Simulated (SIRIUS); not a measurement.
# BaO2 under changes of volume

One of the cells (16.328 Å³/atom); the others are scaled copies at fixed shape and fractional positions:

```
CELL_PARAMETERS angstrom
-1.90080 1.90080 3.38930
1.90080 -1.90080 3.38930
1.90080 1.90080 -3.38930
ATOMIC_POSITIONS crystal
Ba 0.00000 0.00000 0.00000
O 0.60930 0.60930 0.00000
O 0.39070 0.39070 0.00000
```

- Program: SIRIUS 7.12.0
- Functional: PBEsol
- Potentials or basis: PseudoDojo 0.4.1 PBEsol standard (scalar relativistic)
- Cutoff: 1152 eV
- Density cutoff: 4606 eV
- k mesh: 10 × 10 × 10
- Occupations: fermi-dirac, width 0.05 eV
- Spin: no spin polarisation

```csv
volume (Å³/atom),energy over the lowest point (meV/atom),pressure (GPa),gap on the mesh (eV),largest force (eV/Å)
15.348,?,?,?,?
15.674,3.99,3.0,1.97,0.121
16.001,0.02,0.9,2.01,0.068
16.328,0.00,-0.9,2.04,0.245
16.654,3.50,-2.5,2.08,0.412
16.981,10.14,-4.0,2.11,0.568
17.307,19.60,-5.3,2.14,0.715
```

Problem. What does the run at 15.348 Å³/atom give?

Solution. Energy over the lowest point 12.37 meV/atom; pressure 5.3 GPa; gap on the mesh 1.92 eV; largest force 0.323 eV/Å.

Worked out: A Birch-Murnaghan fit of order 3 (a polynomial in V^(-2/3)) to the other rows has its minimum at 16.16 Å³/atom with B0 = V·E''(V) = 90 GPa and B' = 4.5 at fixed shape and positions, which overstates the stiffness. It gives 12.33 meV/atom at 15.348 Å³/atom, against the run's 12.37, and -dE/dV = 5.3 GPa, against 5.3. A straight line through the other rows of the gap, of slope 1.72 eV per unit of ln V, extrapolates to 1.94 eV, against the run's 1.92.

Energies are extrapolated to zero smearing.

Caveats: this release of the barium file is off; spin-orbit coupling is left out, which moves the levels of the heavy elements.

A mesh can miss the band edges.

Run times: 7 timed runs behind this (PBEsol single point; inputs of 3 atoms) needed 50 to 62 s of wall time each (median 54 s), on 4 threads of Intel Xeon 6975P-C (Granite Rapids). The hosts were shared with other jobs, which can slow a run.
